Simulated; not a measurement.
**BeTe: strain energy, fitted**

BeTe, P6_3mc, a = 3.990 Å, c = 6.586 Å. This isn't the usual stable structure of the compound. The program: PBE, PAW, 420 eV, Γ-centred 12×12×4 mesh on 4 atoms, Gaussian smearing 0.02 eV; no spin polarisation. Series: uniaxial strain along c, with a, b and atoms relaxed; x is the strain in per cent. y is the free energy over the unstrained cell, V0 = 22.704 Å³/atom.

| x (%) | y (meV/atom) |
| --- | --- |
| -3.0 | ? |
| -2.0 | 3.72 |
| -1.0 | 0.92 |
| 0.0 | 0.00 |
| 1.0 | 0.87 |
| 2.0 | 3.44 |
| 3.0 | 7.60 |

Q: Fit y = c2 x² + c3 x³ to the other rows, turn c2 into a modulus, and predict the missing energy.

A: Least squares on the rows shown. y = 0.8956 x² − 0.01714 x³. In eV per unit strain² c2 is 8.956; this is Young's modulus along the axis (E = ½ Y V0 ε²): 2 × 8.956 × 160.2 / (22.704) = 126 GPa. At x = -3.0 the fit asked for gives 8.52 meV/atom. The run gave 8.49 meV/atom, so the fit is 0.03 meV/atom too high, a small miss on the scale of the series.

Cost: 7 runs of about 17 core-minutes in all, on Arm Neoverse N1 (shared hosts).